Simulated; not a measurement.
Li6B4O9: Quadrupolar parameters

The cell is a Materials Project structure (computed, not necessarily an observed phase), taken as it stands.

Space group P-1 (No. 2); a = 6.7288, b = 7.1635, c = 8.5032 Å, α = 93.47°, β = 100.98°, γ = 98.61°.

```
site  Wyckoff  site symmetry       x       y       z
 Li1       2i              1  0.0644  0.0434  0.8730
 Li2       2i              1  0.0921  0.6645  0.2109
 Li3       2i              1  0.0614  0.1968  0.5207
 Li4       2i              1  0.2536  0.6802  0.9476
 Li5       2i              1  0.3744  0.4592  0.3570
 Li6       2i              1  0.3967  0.2916  0.7690
 B13       2i              1  0.2348  0.5831  0.5698
 B14       2i              1  0.2644  0.3620  0.0683
 B15       2i              1  0.2858  0.9029  0.7053
 B16       2i              1  0.3352  0.0392  0.1550
 O21       2i              1  0.1491  0.6503  0.4324
 O22       2i              1  0.1253  0.9890  0.6574
 O23       2i              1  0.1915  0.3093  0.9091
 O24       2i              1  0.3045  0.2272  0.1850
 O25       2i              1  0.1932  0.9114  0.0548
 O26       2i              1  0.2677  0.7051  0.7204
 O27       2i              1  0.3173  0.4183  0.5760
 O28       2i              1  0.3073  0.5461  0.1346
 O29       2i              1  0.5181  0.9848  0.2356
```

One atom of each set is listed.

All values are calculated (DFT, PBE, plane waves and PAW, scalar-relativistic, 420 eV cutoff, Γ-centred 4×3×3 k-points, Fermi–Dirac smearing 0.02 eV), not measured.

V_zz is the principal component of the electric field gradient with the largest magnitude, η = (V_xx − V_yy)/V_zz and C_Q = eQV_zz/h.

⁷Li: I = 3/2, Q = -40.10 mb; ¹⁰B: I = 3, Q = 84.59 mb; O-17: I = 5/2, Q = -25.58 mb. Q values from Pyykkö, Mol. Phys. 116, 1328 (2018).

```csv
site,atoms,first shell,V_zz (10²¹ V/m²),η,C_Q (MHz)
Li1,2,4 O at 1.95–2.01 Å; also 4 O at 2.85–3.27 Å,0.13,0.77,-0.127
Li2,2,"4 O at 1.86–2.37 Å; also 5 Li at 2.56–3.16 Å, 1 O at 3.31 Å",0.31,0.47,-0.305
Li3,2,4 O at 1.99–2.12 Å; also 2 O at 2.92–3.27 Å,0.18,0.24,-0.175
Li4,2,3 O at 1.91–1.97 Å; also 2 O at 2.62–3.23 Å,0.41,0.53,-0.399
Li5,2,5 O at 2.00–2.34 Å; also 1 Li at 2.60 Å,-0.19,0.40,0.183
Li6,2,4 O at 1.95–2.14 Å; also 2 O at 2.62–3.24 Å,0.13,0.55,-0.130
B13,2,3 O at 1.35–1.47 Å,2.35,0.75,4.81
B14,2,3 O at 1.36–1.44 Å,2.46,0.63,5.03
B15,2,3 O at 1.33–1.42 Å,2.60,0.54,5.32
B16,2,3 O at 1.35–1.41 Å,2.57,0.42,5.26
O21,2,"1 B at 1.35 Å, 2 Li at 1.86–2.00 Å; also 1 Li at 2.34 Å",-5.93,0.68,3.67
O22,2,"1 B at 1.33 Å, 3 Li at 1.98–2.04 Å; also 2 Li at 2.62–3.31 Å",-6.71,0.28,4.15
O23,2,"1 B at 1.36 Å, 3 Li at 1.95–2.03 Å; also 2 Li at 2.62–3.27 Å",-6.16,0.60,3.81
O24,2,"2 B at 1.41–1.44 Å, 1 Li at 2.08 Å; also 2 Li at 2.85–2.95 Å",9.27,0.85,-5.73
O25,2,"1 B at 1.35 Å, 3 Li at 1.97–2.01 Å; also 1 Li at 2.37 Å",-7.17,0.30,4.44
O26,2,"2 B at 1.42–1.47 Å, 1 Li at 1.97 Å; also 3 Li at 2.92–3.24 Å",-9.54,0.84,5.90
O27,2,"1 B at 1.38 Å, 4 Li at 1.95–2.12 Å",-6.11,0.75,3.78
O28,2,"1 B at 1.37 Å, 4 Li at 1.91–2.13 Å",-6.16,0.54,3.81
O29,2,"2 B at 1.41–1.42 Å, 1 Li at 2.14 Å; also 3 Li at 3.15–3.29 Å",8.63,0.45,-5.34
```

At Li4, B14, B15 and B16 V_zz stands upright on the plane through its three neighbours (within 5°) in each case.

With these PAW files V_zz is typically within 2 to 3 % of all-electron values, but misses above 10 % occur on Li.

The run took 1.9 min of wall time (2 min of CPU time) and 1 GiB at its peak, on 1 thread of Arm Neoverse V2 (aarch64; 8 cores open to the job, memory cap 2.5 GiB, no GPU), a shared host with a load of 0.5 a core.
